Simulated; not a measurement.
# Sr2NCl (R-3m): reference runs

Aim: a first look at Sr2NCl with PBE, on the cell as given and on a disturbed one.

Everything below comes from runs of the program. Logs are shortened: lines on timing, memory, paths and dates and some standing lists are left out, and cuts for length are marked.

## (1) The crystal as given

The structure is trigonal, space group R-3m (No. 166). The conventional cell has a = 3.889 Å, b = 3.889 Å, c = 20.898 Å, α = 90.00°, β = 90.00°, γ = 120.00°. Sr (site symmetry 3m) has 3 N at 2.61 Å as nearest neighbours. Cl (site symmetry -3m) has 6 Sr at 3.10 Å as nearest neighbours. N (site symmetry -3m) has 6 Sr at 2.61 Å as nearest neighbours.

## (2) Single point, PBE

input.yaml

```yaml
crystal:
  lattice:
    - [1.9443, 1.1225421284, 6.9659]
    - [-1.9443, 1.1225421284, 6.9659]
    - [0.0, -2.2450842568, 6.9659]
  atoms:
    - { symbol: Sr, position: [0.7692, 0.7692, 0.7692] }
    - { symbol: Sr, position: [0.2308, 0.2308, 0.2308] }
    - { symbol: Cl, position: [0.0, 0.0, 0.0] }
    - { symbol: "N", position: [0.5, 0.5, 0.5] }
hamiltonian:
  xc: pbe
  pseudopotentials: { kind: paw }
kpoints:
  mp_grid: { grid: [8, 8, 8] }
scf:
  occupations: { method: fermi_dirac, width: 0.05 }
output:
  forces: true
  stress: true
  eigenvalues: true
```

Potentials or basis: built-in PAW.

On the command line:

```sh
dft run input.yaml --threads 2 --pin off --max-ram 5120MiB --backend cpu --events-out ev --progress --plain --runs-dir out
```

Log:

```text
Warning: RAYON_NUM_THREADS=2 ignored (pool sized by the plan → 2); use --threads N
basis.fft_grid_basis auto: the FFT boxes are laid along the combinations [[1, 0, -1], [0, 1, -1], [0, 0, 1]] of the cell's own vectors, 3.889, 3.889 and 7.319 Å long. The dense box has 27×27×50 points. Along the cell's own vectors, as sized, it would have 50×50×50, 3.43 times as many. Of the 12 symmetry operations that the crystal satisfies within crystal.symmetry.tolerance (time reversal apart; of a slab, those that keep its plane) the dense box along the cell's own vectors carries 12, and the one as laid loses 8 of those. basis.fft_grid_basis: typed keeps the cell's own vectors: state it where this run's energies or levels are differenced outside the engine with another run's, or held beside a run that keeps those vectors.
Engine: dft, x86_64-unknown-linux-gnu
Pseudopotentials: kind: paw
Pseudopotential: Sr, paw, valence charge 10, recommended cutoff 420 eV (normal), Sr.paw
Pseudopotential: Cl, paw, valence charge 7, recommended cutoff 420 eV (normal), Cl.paw
Pseudopotential: N, paw, valence charge 5, recommended cutoff 420 eV (normal), N.paw
Functional definition: PBE
  parameter kappa = 0.804
  parameter beta = 0.06672455060314922
  exchange = pbe_x(kappa = kappa, mu = beta*pi^2/3)
  correlation = pbe_c(beta = beta)
Crystal: 4 atoms, lattice volume = 91.221 Å³
Basis set: ecut = 420 eV, 1811 PW (Γ), FFT grids on a1−a3, a2−a3, a3, exchange–correlation on 54×54×100 points (8 copies of the dense FFT grid, shifted against one another)
Bands: 20, of which v1, the nominal top of the filled ones, is band 16 counted from 1 (15 counted from 0)
Symmetry: 12 space group operations
Space group: R-3m (ITA 166), of the structure as read, at distance tolerance 4.5e-5 Å
k-points: 65 of 512
Non-local potential: Sr, projectors of the file, l = 0: 3, l = 1: 2, l = 2: 2
Non-local potential: Cl, projectors of the file, l = 0: 2, l = 1: 2, l = 2: 2
Non-local potential: N, projectors of the file, l = 0: 2, l = 1: 2, l = 2: 1
PAW form: soft (Blöchl's): semilocal exchange-correlation on the pseudo side does not see the compensation charge
PAW one-centre angular grid: Sr, 110 points (default); XC on 64 Gauss nodes
PAW one-centre angular grid: Cl, 110 points (default); XC on 64 Gauss nodes
PAW one-centre angular grid: N, 110 points (default); XC on 64 Gauss nodes
Initial density: superposition of atomic densities (neutral atoms: chi_scale 0, normalization atom), corrected by the library's trained network
Initial wavefunctions: pseudopotential atomic-orbital guess
Functional: x = pbe(κ = 0.804, μ = 0.2195149727645171), c = pbe(β = 0.06672455060314922)
SCF iter   1: F=—  HF=-8557.625528 eV  |F-HF|=—  |Δ(HF+E_count)|=         —  Δρ=7.16e-4  dr2=2.13e-4  ethr=1.77e-3  ⟨swp⟩=9.8  Hψ=8677  notcnv=0
preconditioner: auto → Resta (q_TF=auto, 2.291 Å⁻¹)  ε∞=3.2  [insulator: Δε(μ)=1.850 eV  Ē_g=13.883 eV  σ=0.050 eV  W_gap=1.00  n_scr=22 (ndim 8)  ℏωp=20.6 eV  f_vac=0.002  D(μ)=0.00/eV (n_scr^D=0)  ε∞_Penn≈3.2]
SCF iter   2: F=—  HF=-8557.627040 eV  |F-HF|=—  |Δ(HF+E_count)|=   1.51e-3  Δρ=4.38e-4  dr2=1.36e-4  ethr=6.66e-7  ⟨swp⟩=3.0  Hψ=3684  notcnv=0
SCF iter   3: F=—  HF=-8557.627163 eV  |F-HF|=—  |Δ(HF+E_count)|=   1.24e-4  Δρ=2.15e-4  dr2=2.73e-5  ethr=4.25e-7  ⟨swp⟩=2.0  Hψ=2049  notcnv=0
SCF iter   4: F=—  HF=-8557.627227 eV  |F-HF|=—  |Δ(HF+E_count)|=   6.35e-5  Δρ=1.28e-4  dr2=1.86e-5  ethr=8.54e-8  ⟨swp⟩=2.1  Hψ=2183  notcnv=0
SCF iter   5: F=—  HF=-8557.627227 eV  |F-HF|=—  |Δ(HF+E_count)|=   3.39e-7  Δρ=4.18e-5  dr2=2.18e-6  ethr=5.82e-8  ⟨swp⟩=2.0  Hψ=1751  notcnv=0
SCF iter   6: F=-8557.627228 eV  HF=-8557.627228 eV  |F-HF|=3.50e-8  |Δ(HF+E_count)|=   5.97e-7  Δρ=5.51e-6  dr2=3.09e-8  ethr=3.13e-10  ⟨swp⟩=5.9  Hψ=7940  notcnv=0
SCF 1 converged in 6 iterations: F = -8557.627228 eV  dr2 = 3.09e-8
SCF converged after 6 iterations
Free energy (F): -8557.627228 eV
Harris-Foulkes:  -8557.627228 eV  (|F-HF|=3.50e-8)
Internal energy: -8557.627228 eV  (E = F + TS)
E sigma→0 (E₀):  -8557.627228 eV
Fermi energy:    8.701621 eV
--- Per-component energies (eV) ---
  E_band       = -164.377627
  E_kinetic    = 783.701785
  E_local      = -1675.366054  (includes V_loc(G=0)·N_el)
  E_nonlocal   = 477.944003
  E_hartree    = 435.744548
  E_xc         = -516.490257
  E_vxc        = -525.972493  (∫ρ·V_xc dr)
  E_paw        = -6175.069916  (= ΣΔE_a)
  E_vpaw       = -96.176476  (= ΣTr[D̂ρ^β])
  E_aug_tail   = 0.000177  (compensation charges beyond the density's cutoff)
  E_ewald      = -1888.091514
  E_smearing   = -0.000000  (= −TS)
  E_closure    = 0.000000  (closes the sum)
  Σ components = -8557.627228   (vs F -8557.627228, Δ=0.00e0)
--- Forces (eV/Å), atoms counted from 1 ---
  atom   1  Sr     0.00000000     0.00000000     0.07319267
  atom   2  Sr     0.00000000    -0.00000000    -0.07319267
  atom   3  Cl    -0.00000000    -0.00000000    -0.00000000
  atom   4  N      0.00000000     0.00000000    -0.00000000
  max |Σ_I F_I| component: 2.78e-17 eV/Å
--- Stress (GPa, compression-positive) ---
        1.126278       0.000000       0.000000
        0.000000       1.126278      -0.000000
        0.000000      -0.000000       1.860404
  P = ⅓ Tr σ = 1.3710 GPa (13.710 kbar)
--- Band table (eV; the first three rows and the last of 65) ---
  k-point 0: bands = ["-26.2069", "-26.1143", "-9.4075", "-8.0881", "-8.0881", "-8.0763", "-8.0215", "-7.9944", "-7.9944", "-2.7377", "2.6365", "3.7672", "3.7672", "6.7988", "7.5169", "7.5169", "9.7632", "11.2579", "11.9927", "11.9927"]
  k-point 1: bands = ["-26.1981", "-26.1119", "-9.3353", "-8.3256", "-8.2079", "-8.1149", "-8.0358", "-7.9989", "-7.7771", "-2.7126", "2.6956", "3.5358", "3.7239", "6.8775", "7.2654", "7.5368", "10.3452", "11.3599", "11.7254", "12.3268"]
  k-point 2: bands = ["-26.1756", "-26.1073", "-9.1527", "-8.6105", "-8.4022", "-8.1727", "-8.0496", "-8.0162", "-7.6886", "-2.6527", "2.7990", "3.0142", "3.6206", "6.9674", "7.1861", "7.5823", "10.7819", "11.2526", "12.1860", "12.4718"]
  k-point 64: bands = ["-26.2044", "-26.1168", "-9.1805", "-8.7689", "-8.0878", "-8.0878", "-7.9947", "-7.9947", "-7.5234", "-2.7884", "2.7469", "3.7838", "3.7838", "6.3176", "7.4194", "7.4194", "10.7356", "11.5844", "12.2478", "12.4783"]
```

Wall time 2.1 s (2 threads of Intel Xeon 6975P-C (Granite Rapids), shared host); peak memory 0.45 GiB.

Results:

* Free energy: -8557.6272 eV
* Pressure: 1.4 GPa
* Largest force: 0.073 eV/Å
* Band gap on the k mesh: 1.85 eV, direct

Forces in eV/Å, atoms in the order of the input:
```
Sr   0.000  0.000  0.073
Sr   0.000  0.000 -0.073
Cl   0.000  0.000  0.000
N    0.000  0.000  0.000
```

Stress tensor (GPa, compression positive):
```
1.13 0.00 0.00
0.00 1.13 0.00
0.00 0.00 1.86
```

A k mesh can miss the band edges. As with any semilocal functional, this PBE gap is likely too small.

## (3) Single point, PBE (atoms moved at random, drawn with an rms of 0.05 Å)

input.yaml

```yaml
crystal:
  lattice:
    - [1.9443, 1.1225421284, 6.9659]
    - [-1.9443, 1.1225421284, 6.9659]
    - [0.0, -2.2450842568, 6.9659]
  atoms:
    - { symbol: Sr, position: [0.757541, 0.779035, 0.77021] }
    - { symbol: Sr, position: [0.232688, 0.237184, 0.224121] }
    - { symbol: Cl, position: [0.02022, -0.008345, -0.006845] }
    - { symbol: "N", position: [0.493421, 0.5005, 0.509034] }
hamiltonian:
  xc: pbe
  pseudopotentials: { kind: paw }
kpoints:
  mp_grid: { grid: [8, 8, 8] }
scf:
  occupations: { method: fermi_dirac, width: 0.05 }
output:
  forces: true
  stress: true
  eigenvalues: true
```

Potentials or basis: built-in PAW.

On the command line:

```sh
dft run input.yaml --threads 2 --pin off --max-ram 5120MiB --backend cpu --events-out ev --progress --plain --runs-dir out
```

Wall time 12 s (2 threads of Intel Xeon 6975P-C (Granite Rapids), shared host); peak memory 0.76 GiB.

It converged, with:

| Item | Value |
| --- | --- |
| Free energy | -8557.6134 eV |
| Pressure | 1.3 GPa |
| Largest force | 0.301 eV/Å |
| Band gap on the k mesh | 1.80 eV, direct |

Forces in eV/Å, atoms in the order of the input:
```
Sr   0.128  0.031  0.271
Sr  -0.007 -0.099 -0.104
Cl  -0.128 -0.054 -0.095
N    0.007  0.122 -0.072
```

Stress tensor (GPa, compression positive):
```
 1.18  0.11 -0.10
 0.11  1.06 -0.13
-0.10 -0.13  1.76
```

Levels at points of the mesh, in eV from the valence-band top:
```
              k point  band 12  band 13  band 14  band 15  band 16  band 17  band 18  band 19  band 20
   (0.00, 0.00, 0.00)    -4.01    -4.00    -0.91    -0.18    -0.17     2.03     3.50     4.26     4.28
  (0.00, 0.00, -0.50)    -4.78    -4.29    -1.09    -0.09    -0.05     2.64     3.55     4.65     5.36
  (0.00, -0.50, 0.00)    -4.79    -4.29    -1.10    -0.10    -0.06     2.65     3.56     4.67     5.36
 (0.00, -0.50, -0.50)    -4.82    -4.30    -0.82    -0.07    -0.04     1.83     4.04     5.25     5.41
  (-0.50, 0.00, 0.00)    -4.79    -4.28    -1.11    -0.12    -0.09     2.67     3.58     4.73     5.32
 (-0.50, 0.00, -0.50)    -4.82    -4.31    -0.80    -0.05     0.00     1.80     4.02     5.24     5.38
 (-0.50, -0.50, 0.00)    -4.82    -4.31    -0.80    -0.04     0.00     1.80     4.01     5.25     5.37
(-0.50, -0.50, -0.50)    -3.99    -3.98    -1.39    -0.28    -0.26     2.99     3.84     4.49     4.77
```
